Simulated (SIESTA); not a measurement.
PdRh:

```xyz
2
Lattice="1.3792 0.7963 4.4952 -1.3792 0.7963 4.4952 0.0000 -1.5926 4.4952" Properties=species:S:1:pos:R:3 pbc="T T T"
Pd    0.0000    0.0000    0.0000
Rh    0.0000    0.0000    6.7429
```

The cell comes from a database or a generator and needn't be the stable form of this composition.

```yaml
Program: SIESTA 5.4.2
Task: single point
Functional: PBE
Potentials_or_basis: PseudoDojo 0.4 standard (PBE files)
Basis: DZP (energy shift 0.003 Ry; two zetas on semicore shells)
Grid_cutoff: 800 Ry
Energy_shift: 0.003 Ry
k_mesh: 11 × 11 × 11
Occupations: fermi-dirac, width 0.05 eV
Spin: no spin polarisation
```

On this cell: pressure 0.0 GPa; largest force under 0.003 eV/Å; band gap on the k mesh none (metal or under the smearing width).

The same run follows on a disturbed copy (atoms moved at random, drawn with an rms of 0.05 Å):

```
Pd Rh
1.0
     1.37921    0.79629    4.49525
    -1.37921    0.79629    4.49525
     0.00000   -1.59258    4.49525
Pd Rh
1 1
Direct
  0.00684 0.99841 0.98994
  0.51873 0.48801 0.49523
```

Task: What changes?

Result: The energy (extrapolated to zero smearing) moves by +3.3 meV/atom; pressure 0.1 GPa; largest force 0.358 eV/Å; band gap on the k mesh none (metal or under the smearing width).

Forces on the atoms (eV/Å):
```
Pd   0.091 -0.022  0.345
Rh  -0.091  0.022 -0.345
```

Stress tensor (GPa, compression positive):
```
-0.39 -0.06  0.10
-0.06 -0.43 -0.05
 0.10 -0.05  1.06
```

Caveats: the basis of atomic orbitals isn't converged, which shifts pressures, moduli and gaps.

Run times: of two timed runs behind this (PBE single point; inputs of 2 atoms), the shorter took 6.2 min of wall time and the longer 6.3 min, on one thread of AMD EPYC 7R43 (Zen 3). Launch command: `siesta < PdRh.fdf > PdRh.out 2>&1`. The hosts were shared with other jobs, which can slow a run.
